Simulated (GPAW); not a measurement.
Write an ASE script for GPAW 26.7.0 that does the following.

```
Task                : equation of state
Functional          : MS2
Potentials or basis : GPAW PAW data sets (gpaw-data 1.2.1)
Cutoff              : 800 eV
Basis               : pw
k mesh              : 10 × 10 × 10
Occupations         : fermi-dirac, width 0.05 eV
Spin                : no spin polarisation
Maxiter             : 150
Eos scales          : [0.94, 0.96, 0.98, 1.0, 1.02, 1.04, 1.06]
```

The structure of GaN lies in POSCAR:

```
GaN
1.0
    0.0000000000      2.2535006075      2.2535006075
    2.2535006075      0.0000000000      2.2535006075
    2.2535006075      2.2535006075      0.0000000000
Ga N
1 1
Direct
    0.0000000000      0.0000000000      0.0000000000
    0.2500000000      0.2500000000      0.2500000000
```

The cell is a database's computed one.

The input as run:

run.py

```python
from ase.eos import EquationOfState
from ase.io import Trajectory, read
from ase.units import GPa
from gpaw import GPAW, PW

atoms = read('POSCAR')

traj = Trajectory('eos.traj', 'w')
volumes, energies = [], []
for x in [0.94, 0.96, 0.98, 1.0, 1.02, 1.04, 1.06]:
    a = atoms.copy()
    a.set_cell(atoms.cell * x**(1 / 3), scale_atoms=True)
    calc = GPAW(mode=PW(800),
                xc='MGGA_X_MS2+GGA_C_REGTPSS',
                kpts={'size': (10, 10, 10), 'gamma': True},
                occupations={'name': 'fermi-dirac', 'width': 0.05},
                nbands=11,
                convergence={'density': 1e-05, 'energy': 1e-05},
                maxiter=150,
                txt=f'eos-{x:.2f}.txt')
    a.calc = calc
    energies.append(a.get_potential_energy(force_consistent=True))
    volumes.append(a.get_volume())
    p = -a.get_stress()[:3].mean() / GPa
    calc.write(f'eos-{x:.2f}.gpw')
    traj.write(a)
    print(f'{x:.2f} {volumes[-1]:10.4f} A^3 {energies[-1]:14.6f} eV {p:9.3f} GPa', flush=True)

v0, e0, B = EquationOfState(volumes, energies, eos='birchmurnaghan').fit()
print(f'V0 = {v0:.4f} A^3, E0 = {e0:.6f} eV, B0 = {B / GPa:.2f} GPa')
```

Potentials or basis: GPAW PAW data sets (gpaw-data 1.2.1), pw.

Run with:

```bash
$ OMP_NUM_THREADS=1 python run.py
```

Results of the run:

```yaml
Equilibrium_volume: "11.86 Å³/atom (rough: see the caveat)"
Bulk_modulus: 205 GPa (rough)
```

Caveat: the data sets keep Ga 3d, Li 1s and Be 1s frozen, and some such compounds lay over 1.5 % in volume off other programs; the PAW data sets were made with another functional, which shifts forces and pressure a little.

Run time: 5.6 min on 1 thread of Intel(R) Xeon(R) CPU @ 2.80GHz (Skylake/Cascade Lake), with other jobs on the host, peak memory 0.51 GiB.
